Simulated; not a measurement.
TiPt:

```
CELL_PARAMETERS angstrom
3.19200 0.00000 0.00000
0.00000 3.19200 0.00000
0.00000 0.00000 3.19200
ATOMIC_POSITIONS crystal
Pt 0.00000 0.00000 0.00000
Ti 0.50000 0.50000 0.50000
```

* Program: an electronic-structure code
* Task: relaxation of cell and atoms
* Functional: revPBE
* Dispersion: D3(BJ)
* Potentials or basis: built-in PAW
* Cutoff: 420 eV (not typed: the program's choice for these potentials)
* k mesh: 8 × 8 × 8
* Occupations: fermi-dirac, width 0.05 eV
* Spin: no spin polarisation

At the start: volume 16.26 Å³/atom.

Where does the relaxation end?

It ends after 5 steps and the volume is 15.16 Å³/atom (-6.8 %); space group Pm-3m (No. 221, to 0.05 Å).

The path:
```
step  energy change (eV)  largest force (eV/Å)  volume (Å³)
   1              0.0000                0.0000        32.52
   2             -0.0903                0.0000        30.62
   3             -0.0922                0.0000        30.28
   4             -0.0923                0.0000        30.32
   5             -0.0913                0.0000        30.32
```

Final structure:
```cif
data_structure
_symmetry_space_group_name_H-M 'P 1'
_symmetry_Int_Tables_number 1
_cell_length_a 3.1183
_cell_length_b 3.1183
_cell_length_c 3.1183
_cell_angle_alpha 90.000
_cell_angle_beta 90.000
_cell_angle_gamma 90.000
_cell_volume 30.32
loop_
_atom_site_label
_atom_site_type_symbol
_atom_site_fract_x
_atom_site_fract_y
_atom_site_fract_z
_atom_site_occupancy
Pt1 Pt 0.00000 0.00000 0.00000 1
Ti1 Ti 0.50000 0.50000 0.50000 1
```

Caveat: the plane-wave basis is chosen anew once the cell has moved, so the energies of steps on either side of that aren't comparable; pairwise dispersion overbinds metals, which lowers pressure and volume; the PAW data sets come from PBE, with cores solved anew for the run's functional, which leaves a small shift of forces and pressure.

The revPBE+D3(BJ) cell relaxation behind this (2 atoms in its input) took 15 s of wall time on 2 threads of Intel Xeon at 2.5 GHz (Skylake/Cascade Lake), with a peak memory of 0.36 GiB. Command: `dft run input.yaml --threads 2 --pin off --max-ram 5632MiB --backend cpu --events-out ev --progress --plain --runs-dir out`. The host was shared with other jobs. The program was a development build.
